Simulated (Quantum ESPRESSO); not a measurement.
# Cu3AsSe4 under changes of volume

One of the cells (21.346 Å³/atom); the others are scaled copies at fixed shape and fractional positions:

```xyz
8
Lattice="-2.7797 2.7797 5.5251 2.7797 -2.7797 5.5251 2.7797 2.7797 -5.5251" Properties=species:S:1:pos:R:3 pbc="T T T"
Se    1.3690    1.3690    4.1013
Se    1.3690   -1.3690    6.9488
Se    1.4108    1.4108   -1.4238
Se   -1.3690    1.3690    6.9488
As    0.0000    0.0000    0.0000
Cu    0.0000    0.0000    5.5251
Cu    0.0000    2.7797    2.7625
Cu    2.7797    0.0000    2.7625
```

The cell comes from a database or a generator and needn't be the stable form of this composition.

- Program: Quantum ESPRESSO 7.5
- Functional: LDA
- Potentials or basis: GBRV 1.5 LDA
- Cutoff: 762 eV
- Density cutoff: 6095 eV
- k mesh: 4 × 4 × 4
- Occupations: fermi-dirac, width 0.05 eV
- Spin: no spin polarisation

```tsv
volume (Å³/atom)	energy over the lowest point (meV/atom)	pressure (GPa)
20.065	1.18	1.2
20.492	0.00	-0.5
20.919	?	?
21.346	10.06	-3.4
21.773	20.38	-4.5
22.200	33.72	-5.6
22.627	49.73	-6.5
```

**Question.** What does the run at 20.919 Å³/atom give?

**Answer.** Energy over the lowest point 3.11 meV/atom; pressure -2.0 GPa.

Worked out: A Birch-Murnaghan fit of order 3 (a polynomial in V^(-2/3)) to the other rows has its minimum at 20.39 Å³/atom with B0 = V·E''(V) = 79 GPa and B' = 4.7 at fixed shape and positions, which overstates the stiffness. It gives 3.12 meV/atom at 20.919 Å³/atom, against the run's 3.11, and -dE/dV = -1.9 GPa, against -2.0.

Energies are extrapolated to zero smearing.

Caveats: all runs use coarse meshes; the run has no spin polarisation.

Cost: 7 timed runs behind this (LDA single point; inputs of 8 atoms) needed 2.8 to 3.3 min of wall time each (median 3 min), on 2 MPI ranks of Arm Neoverse V1. Launch command: `OMP_NUM_THREADS=1 mpirun -n 2 pw.x -nk 2 -in pw.in > pw.out`. The hosts were shared with other jobs.
